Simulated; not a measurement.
# MoSe2: a series of runs

One slab, MoSe2, is run at these levels: PBE, PBEsol, RPBE+D4; tasks: single point, relaxation of cell and atoms.

Program: an electronic-structure code. These are calculated values, not measurements. Logs are shortened: lines on timing, memory, paths and dates and some standing lists are left out, and cuts for length are marked.

### Step 1. Starting point

The cell holds a slab with vacuum, 12 atoms: a = 3.321 Å, b = 3.321 Å, c = 36.044 Å, α = 90.00°, β = 90.00°, γ = 120.00°.

### Step 2. Single point, PBE

input.yaml reads:

```yaml
crystal:
  lattice:
    - [3.3211509288, 0.0, 0.0]
    - [-1.6605754644, 2.8762010742, 0.0]
    - [0.0, 0.0, 36.0444960177]
  atoms:
    - { symbol: Mo, position: [0.3333333333, 0.6666666667, 0.09443561] }
    - { symbol: Mo, position: [0.3333333333, 0.6666666667, 0.71745769] }
    - { symbol: Mo, position: [0.6666666667, 0.3333333333, 0.28254231] }
    - { symbol: Mo, position: [0.6666666667, 0.3333333333, 0.90556439] }
    - { symbol: Se, position: [0.6666666667, 0.3333333333, 0.04853547] }
    - { symbol: Se, position: [0.6666666667, 0.3333333333, 0.67161691] }
    - { symbol: Se, position: [0.3333333333, 0.6666666667, 0.2366364] }
    - { symbol: Se, position: [0.3333333333, 0.6666666667, 0.85966561] }
    - { symbol: Se, position: [0.6666666667, 0.3333333333, 0.14033439] }
    - { symbol: Se, position: [0.6666666667, 0.3333333333, 0.7633636] }
    - { symbol: Se, position: [0.3333333333, 0.6666666667, 0.32838309] }
    - { symbol: Se, position: [0.3333333333, 0.6666666667, 0.95146453] }
hamiltonian:
  xc: pbe
  pseudopotentials: { kind: paw }
kpoints:
  mp_grid: { grid: [9, 9, 1] }
scf:
  occupations: { method: gaussian, width: 0.015 }
output:
  forces: true
  stress: true
  eigenvalues: true
```

Potentials or basis: built-in PAW.

Run with:

```sh
> dft run input.yaml --threads 4 --pin off --max-ram 11264MiB --backend cpu --events-out ev --progress --plain --runs-dir out
```

Log:

```text
Warning: RAYON_NUM_THREADS=4 ignored (pool sized by the plan → 4); use --threads N
Engine: dft, aarch64-unknown-linux-gnu
Pseudopotentials: kind: paw
Pseudopotential: Mo, paw, valence charge 14, recommended cutoff 420 eV (normal), Mo.paw
Pseudopotential: Se, paw, valence charge 16, recommended cutoff 420 eV (normal), Se.paw
Functional definition: PBE
  parameter kappa = 0.804
  parameter beta = 0.06672455060314922
  exchange = pbe_x(kappa = kappa, mu = beta*pi^2/3)
  correlation = pbe_c(beta = beta)
Crystal: 12 atoms, lattice volume = 344.308 Å³
Basis set: ecut = 420 eV, 6841 PW (Γ), exchange–correlation on 48×48×486 points (8 copies of the dense FFT grid, shifted against one another)
Bands: 111, of which v1, the nominal top of the filled ones, is band 92 counted from 1 (91 counted from 0)
Symmetry: 12 space group operations
Space group: P-3m1 (ITA 164), of the structure as read, at distance tolerance 7.0e-5 Å
k-points: 12 of 81
Non-local potential: Mo, projectors of the file, l = 0: 3, l = 1: 2, l = 2: 2, l = 3: 1
Non-local potential: Se, projectors of the file, l = 0: 2, l = 1: 2, l = 2: 3, l = 3: 1
PAW form: soft (Blöchl's): semilocal exchange-correlation on the pseudo side does not see the compensation charge
PAW one-centre angular grid: Mo, 590 points (default); XC on 64 Gauss nodes
PAW one-centre angular grid: Se, 590 points (default); XC on 64 Gauss nodes
Initial density: superposition of atomic densities (neutral atoms: chi_scale 0, normalization atom), corrected by the library's trained network
Initial wavefunctions: pseudopotential atomic-orbital guess
Functional: x = pbe(κ = 0.804, μ = 0.2195149727645171), c = pbe(β = 0.06672455060314922)
SCF iter   1: F=—  HF=-63584.864946 eV  |F-HF|=—  |Δ(HF+E_count)|=         —  Δρ=4.20e-3  dr2=1.27e-1  ethr=1.77e-3  ⟨swp⟩=6.7  Hψ=4725  notcnv=0  defer=18
preconditioner: auto → Resta (q_TF=auto, 2.458 Å⁻¹)  ε∞=5.3  [insulator: Δε(μ)=1.063 eV  Ē_g=8.229 eV  σ=0.015 eV  W_gap=1.00  n_scr=106 (ndim 8)  ℏωp=17.0 eV  f_vac=0.296  D(μ)=0.00/eV (n_scr^D=0)  ε∞_Penn≈5.3  vacuum switching on, ρ_ref=4.9e-3 e/Å³]
SCF iter   2: F=—  HF=-63584.869470 eV  |F-HF|=—  |Δ(HF+E_count)|=   4.52e-3  Δρ=2.47e-3  dr2=1.95e-2  ethr=6.91e-5  ⟨swp⟩=2.8  Hψ=2105  notcnv=0  defer=134
SCF iter   3: F=—  HF=-63584.872913 eV  |F-HF|=—  |Δ(HF+E_count)|=   3.44e-3  Δρ=1.52e-3  dr2=3.12e-3  ethr=1.06e-5  ⟨swp⟩=2.4  Hψ=1591  notcnv=0  defer=98
automatic band count: iteration 3 solves 108 bands in place of 111: the levels show a gap, and the empty bands left out lie too high to hold charge; the band table lists the bands solved (type scf.n_extra_bands for more)
SCF iter   4: F=—  HF=-63584.876680 eV  |F-HF|=—  |Δ(HF+E_count)|=   3.77e-3  Δρ=3.95e-4  dr2=3.99e-4  ethr=1.70e-6  ⟨swp⟩=2.3  Hψ=1822  notcnv=0  defer=98
SCF iter   5: F=—  HF=-63584.876867 eV  |F-HF|=—  |Δ(HF+E_count)|=   1.86e-4  Δρ=9.12e-5  dr2=5.34e-5  ethr=2.17e-7  ⟨swp⟩=2.9  Hψ=2053  notcnv=0  defer=98
SCF iter   6: F=—  HF=-63584.876928 eV  |F-HF|=—  |Δ(HF+E_count)|=   6.14e-5  Δρ=4.17e-5  dr2=1.14e-5  ethr=2.90e-8  ⟨swp⟩=2.1  Hψ=1673  notcnv=0  defer=98
SCF iter   7: F=—  HF=-63584.876932 eV  |F-HF|=—  |Δ(HF+E_count)|=   4.44e-6  Δρ=1.55e-5  dr2=2.79e-6  ethr=6.18e-9  ⟨swp⟩=2.0  Hψ=1585  notcnv=0  defer=98
SCF iter   8: F=—  HF=-63584.876933 eV  |F-HF|=—  |Δ(HF+E_count)|=   8.98e-7  Δρ=9.88e-6  dr2=1.08e-6  ethr=1.52e-9  ⟨swp⟩=2.0  Hψ=1570  notcnv=0  defer=98
SCF iter   9: F=-63584.876933 eV  HF=-63584.876933 eV  |F-HF|=4.32e-8  |Δ(HF+E_count)|=   5.48e-8  Δρ=3.22e-6  dr2=4.70e-8  ethr=5.43e-11  ⟨swp⟩=8.8  Hψ=5804  notcnv=0
SCF 1 converged in 9 iterations: F = -63584.876933 eV  dr2 = 4.70e-8
SCF converged after 9 iterations
Free energy (F): -63584.876933 eV
Harris-Foulkes:  -63584.876933 eV  (|F-HF|=4.32e-8)
Internal energy: -63584.876933 eV  (E = F + TS)
E sigma→0 (E₀):  -63584.876933 eV
Fermi energy:    7.709669 eV
--- Per-component energies (eV) ---
  E_band       = -4201.684197
  E_kinetic    = 2715.427500
  E_local      = -153411.702815  (includes V_loc(G=0)·N_el)
  E_nonlocal   = -4191.645121
  E_hartree    = 75608.689084
  E_xc         = -1570.171675
  E_vxc        = -1704.977502  (∫ρ·V_xc dr)
  E_paw        = -28096.684163  (= ΣΔE_a)
  E_vpaw       = 1173.845397  (= ΣTr[D̂ρ^β])
  E_aug_tail   = -0.004501  (compensation charges beyond the density's cutoff)
  E_ewald      = 45361.214757
  E_smearing   = -0.000000  (= −TS)
  E_closure    = -0.000000  (closes the sum)
  Σ components = -63584.876933   (vs F -63584.876933, Δ=0.00e0)
--- Forces (eV/Å), atoms counted from 1 ---
  atom   1  Mo    -0.00000000     0.00000000    -0.00188580
  atom   2  Mo     0.00000000     0.00000000     0.01038122
  atom   3  Mo    -0.00000000    -0.00000000    -0.01038122
  atom   4  Mo     0.00000000    -0.00000000     0.00188580
  atom   5  Se    -0.00000000    -0.00000000    -0.20269385
  atom   6  Se    -0.00000000    -0.00000000    -0.26021978
  atom   7  Se    -0.00000000     0.00000000    -0.20066794
  atom   8  Se    -0.00000000     0.00000000    -0.20030061
  atom   9  Se     0.00000000    -0.00000000     0.20030061
  atom  10  Se     0.00000000    -0.00000000     0.20066794
  atom  11  Se     0.00000000     0.00000000     0.26021978
  atom  12  Se     0.00000000     0.00000000     0.20269385
  max |Σ_I F_I| component: 2.78e-17 eV/Å
--- Stress (GPa, compression-positive) ---
        0.566471       0.000000      -0.000000
        0.000000       0.566471      -0.000000
       -0.000000      -0.000000       1.782278
  P = ⅓ Tr σ = 0.9717 GPa (9.717 kbar)
--- Band table (eV; the first three rows and the last of 12) ---
  k-point 0: bands = ["-53.9443", "-53.9443", "-53.9422", "-53.9422", "-40.4908", "-40.4908", "-40.4908", "-40.4908", "-40.4902", "-40.4902", "-40.4902", "-40.4902", "-40.4878", "-40.4878", "-40.4878", "-40.4878", "-40.4818", "-40.4818", "-40.4818", "-40.4818", "-40.4511", "-40.4511", "-40.4511", "-40.4511", "-40.4499", "-40.4499", "-40.4499", "-40.4499", "-40.4479", "-40.4479", "-40.4479", "-40.4479", "-40.4393", "-40.4393", "-40.4393", "-40.4393", "-40.4356", "-40.4356", "-40.4332", "-40.4331", "-40.4319", "-40.4319", "-40.4221", "-40.4221", "-28.0863", "-28.0863", "-28.0843", "-28.0843", "-27.9280", "-27.9280", "-27.9280", "-27.9280", "-27.9261", "-27.9261", "-27.9261", "-27.9261", "-7.3770", "-7.3423", "-7.2950", "-7.2602", "-6.3713", "-6.3108", "-6.2394", "-6.1920", "1.1701", "1.3349", "1.5662", "1.7568", "4.4313", "4.6829", "4.6829", "4.6845", "4.6845", "4.6870", "4.6870", "4.6890", "4.6890", "4.8127", "5.3304", "5.6693", "5.6693", "5.6751", "5.6751", "5.6823", "5.6823", "5.6872", "5.6872", "5.8357", "6.4510", "6.7564", "6.9959", "7.1195", "9.7004", "9.7004", "9.7096", "9.7096", "9.7227", "9.7227", "9.7296", "9.7296", "9.9368", "9.9368", "9.9663", "9.9663", "9.9980", "9.9980", "10.0167", "10.0167"]
  k-point 1: bands = ["-53.9419", "-53.9419", "-53.9398", "-53.9398", "-40.4907", "-40.4907", "-40.4903", "-40.4903", "-40.4902", "-40.4902", "-40.4897", "-40.4897", "-40.4877", "-40.4877", "-40.4873", "-40.4873", "-40.4817", "-40.4817", "-40.4813", "-40.4813", "-40.4512", "-40.4512", "-40.4512", "-40.4512", "-40.4502", "-40.4501", "-40.4500", "-40.4499", "-40.4481", "-40.4481", "-40.4480", "-40.4480", "-40.4395", "-40.4395", "-40.4394", "-40.4394", "-40.4354", "-40.4353", "-40.4329", "-40.4329", "-40.4317", "-40.4317", "-40.4219", "-40.4219", "-28.0800", "-28.0800", "-28.0780", "-28.0780", "-27.9568", "-27.9568", "-27.9549", "-27.9549", "-27.9345", "-27.9345", "-27.9326", "-27.9326", "-7.2136", "-7.1795", "-7.1330", "-7.0986", "-6.2799", "-6.2220", "-6.1540", "-6.1090", "1.3686", "1.5306", "1.7602", "1.9516", "4.1521", "4.2667", "4.2709", "4.2775", "4.2817", "4.4388", "4.7419", "4.8446", "4.8476", "4.8519", "4.8552", "4.9217", "5.4071", "5.4142", "5.4232", "5.4293", "5.7360", "5.8007", "5.9555", "6.2167", "6.4446", "6.6956", "6.8433", "6.9114", "9.3012", "9.3106", "9.3128", "9.3459", "9.3461", "9.4387", "9.4939", "9.5347", "9.6799", "9.7097", "9.7512", "9.7816", "9.9355", "9.9595", "9.9807", "9.9916"]
  k-point 2: bands = ["-53.9357", "-53.9357", "-53.9336", "-53.9336", "-40.4907", "-40.4907", "-40.4901", "-40.4901", "-40.4892", "-40.4892", "-40.4886", "-40.4886", "-40.4877", "-40.4877", "-40.4861", "-40.4861", "-40.4817", "-40.4817", "-40.4801", "-40.4801", "-40.4514", "-40.4514", "-40.4514", "-40.4514", "-40.4507", "-40.4506", "-40.4501", "-40.4500", "-40.4484", "-40.4484", "-40.4482", "-40.4482", "-40.4398", "-40.4398", "-40.4395", "-40.4395", "-40.4348", "-40.4348", "-40.4323", "-40.4323", "-40.4312", "-40.4312", "-40.4213", "-40.4213", "-28.0641", "-28.0641", "-28.0620", "-28.0620", "-28.0290", "-28.0290", "-28.0272", "-28.0272", "-27.9510", "-27.9510", "-27.9492", "-27.9492", "-6.7647", "-6.7329", "-6.6893", "-6.6571", "-6.0295", "-5.9792", "-5.9214", "-5.8838", "1.8364", "1.9800", "2.1885", "2.3660", "3.3641", "3.3776", "3.4011", "3.4383", "3.5567", "3.7282", "3.8793", "3.9585", "4.8661", "4.8751", "4.8869", "4.8954", "5.2698", "5.2777", "5.2878", "5.2948", "5.4721", "5.5876", "5.7729", "5.9640", "6.1966", "6.2593", "6.2922", "6.3020", "8.5872", "8.7109", "8.8795", "9.0591", "9.1874", "9.1942", "9.2217", "9.2658", "9.2962", "9.3745", "9.5245", "9.6286", "10.3635", "10.4048", "10.4520", "10.4823"]
  k-point 11: bands = ["-53.9207", "-53.9207", "-53.9186", "-53.9186", "-40.4889", "-40.4889", "-40.4883", "-40.4883", "-40.4877", "-40.4877", "-40.4877", "-40.4877", "-40.4856", "-40.4856", "-40.4853", "-40.4853", "-40.4795", "-40.4795", "-40.4793", "-40.4793", "-40.4526", "-40.4526", "-40.4518", "-40.4518", "-40.4510", "-40.4509", "-40.4504", "-40.4504", "-40.4492", "-40.4492", "-40.4485", "-40.4485", "-40.4405", "-40.4405", "-40.4399", "-40.4399", "-40.4336", "-40.4336", "-40.4309", "-40.4309", "-40.4299", "-40.4299", "-40.4200", "-40.4200", "-28.1117", "-28.1117", "-28.1100", "-28.1100", "-28.0794", "-28.0794", "-28.0776", "-28.0776", "-28.0256", "-28.0256", "-28.0235", "-28.0235", "-5.3542", "-5.3542", "-5.3489", "-5.3489", "-5.2296", "-5.2296", "-5.2227", "-5.2227", "1.8238", "1.8498", "1.8846", "1.9102", "2.3655", "2.3655", "2.3820", "2.3820", "2.8586", "2.9021", "2.9544", "2.9901", "3.3977", "3.3977", "3.4605", "3.4605", "3.9381", "3.9381", "4.0201", "4.0201", "4.8025", "4.8025", "4.8383", "4.8383", "6.8224", "6.8503", "6.8871", "6.9145", "8.3001", "8.3001", "8.3013", "8.3013", "9.2326", "9.3981", "9.6169", "9.7890", "9.9209", "9.9209", "9.9459", "9.9459", "11.1760", "11.1760", "11.2229", "11.2229"]
```

Run time: 5.7 s. Hardware: 4 threads of Arm Neoverse V2, shared host; peak memory 1.2 GiB.

What came out:

```yaml
Free_energy: -63584.8769 eV
Largest_force: 0.260 eV/Å
Band_gap_on_the_k_mesh: 1.18 eV, indirect (least direct gap 1.39 eV)
```

Forces in eV/Å, atoms in the order of the input:
```
Mo   0.000  0.000 -0.002
Mo   0.000  0.000  0.010
Mo   0.000  0.000 -0.010
Mo   0.000  0.000  0.002
Se   0.000  0.000 -0.203
Se   0.000  0.000 -0.260
Se   0.000  0.000 -0.201
Se   0.000  0.000 -0.200
Se   0.000  0.000  0.200
Se   0.000  0.000  0.201
Se   0.000  0.000  0.260
Se   0.000  0.000  0.203
```

Stress tensor (GPa, compression positive):
```
0.57 0.00 0.00
0.00 0.57 0.00
0.00 0.00 1.78
```

Levels at points of the mesh, in eV from the valence-band top:
```csv
k point,band 89,band 90,band 91,band 92,band 93,band 94,band 95,band 96
"(0.00, 0.00, 0.00)",-0.67,-0.36,-0.12,0.00,2.58,2.58,2.59,2.59
```

Caveat: odd divisions of the mesh miss points on the zone boundary, where band edges often lie, so the gap on the mesh can be too wide.

[end of part 1 of 2]
